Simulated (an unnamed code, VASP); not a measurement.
This is a calculation of TaN for VASP 6.6.1.

Contents of POSCAR:

```
TaN
1.0
    0.0000000000      2.2113230000      2.2113230000
    2.2113230000      0.0000000000      2.2113230000
    2.2113230000      2.2113230000      0.0000000000
Ta N
1 1
Direct
    0.5000000000      0.5000000000      0.5000000000
    0.0000000000      0.0000000000      0.0000000000
```

INCAR.step1

```
SYSTEM = TaN
PREC = Accurate
ENCUT = 520
ISMEAR = -1
SIGMA = 0.05
LREAL = .False.
LASPH = .True.
NELM = 80
NBANDS = 15
GGA = PE
ALGO = Normal
EDIFF = 1E-4
LWAVE = .True.
LCHARG = .False.
```

The input INCAR.step2:

```
SYSTEM = TaN
PREC = Accurate
ENCUT = 520
EDIFF = 1E-6
ISMEAR = -1
SIGMA = 0.05
LREAL = .False.
LASPH = .True.
NELM = 80
ALGO = Normal
ISIF = 2
LWAVE = .False.
LCHARG = .False.
METAGGA = R2SCAN
LMIXTAU = .True.
NBANDS = 15
ISTART = 1
```

File KPOINTS:

```
Automatic mesh
0
Gamma
  6 6 6
  0 0 0
```

Potentials or basis: VASP PAW PBE potentials, release 64 (Ta_pv, N).

Command:

```sh
$ cat potpaw_PBE.64/Ta_pv/POTCAR potpaw_PBE.64/N/POTCAR > POTCAR
$ cp INCAR.step1 INCAR
$ mpirun -np 1 vasp_std > vasp.out
$ cp INCAR.step2 INCAR
$ mpirun -np 1 vasp_std > vasp.out
```

Q: Translate it to the unnamed code. Potentials there: unnamed-code PAW.

A: As run (the cutoff follows the program's own potentials):

File input.yaml:

```yaml
crystal:
  lattice:
    - [0.0, 2.211323, 2.211323]
    - [2.211323, 0.0, 2.211323]
    - [2.211323, 2.211323, 0.0]
  atoms:
    - { symbol: Ta, position: [0.5, 0.5, 0.5] }
    - { symbol: "N", position: [0.0, 0.0, 0.0] }
hamiltonian:
  xc: r2scan
  pseudopotentials: { kind: paw }
kpoints:
  mp_grid: { grid: [6, 6, 6] }
scf:
  occupations: { method: fermi_dirac, width: 0.05 }
output:
  forces: true
  stress: true
  eigenvalues: true
```

Potentials or basis: unnamed-code PAW.

The run is started by

```bash
$ dft run input.yaml --threads 2 --pin off --max-ram 5632MiB --backend cpu --events-out ev --progress --plain --runs-dir out
```

Both were run:

|  | VASP | unnamed code | unnamed code less VASP |
| --- | --- | --- | --- |
| gap on the k mesh at the Fermi level (eV) | none | none | - |
| pressure (GPa) | -3.7 | -5.6 | -1.83 |

A gap of «none» marks a metal or a gap that the smearing closes. With one functional, cell and mesh, what is left measures potentials, basis and numerics. The two sets of potentials don't hold the same shells in valence.

Caveats: the k mesh is coarse (spacing up to 0.41 Å⁻¹), so the values aren't converged (VASP); the PAW data sets were made with another functional, which shifts forces and pressure a little (VASP); the k mesh is coarse (spacing up to 0.41 Å⁻¹), so the values aren't converged, least of all with exact exchange (unnamed code); the PAW data sets come from PBE, with cores solved anew for the run's functional, which leaves a small shift of forces and pressure (unnamed code). Spin-orbit coupling is left out, which matters for the levels of Ta.

How long it took:

|  | VASP | unnamed code |
| --- | --- | --- |
| wall time | not given | 2.8 s |
| run on | 1 core | 2 threads |
| processor | Intel Xeon 6975P-C (Granite Rapids) | AMD EPYC 7571 |
| launch command | `mpirun -np 1 vasp_std > vasp.out` | `dft run input.yaml --threads 2 --pin off --max-ram 5632MiB --backend cpu --events-out ev --progress --plain --runs-dir out` |

Each run was timed once on a shared host, so it is rough. A run may also have computed things that aren't shown. The unnamed code was a development build. These times show the scale of the cost.
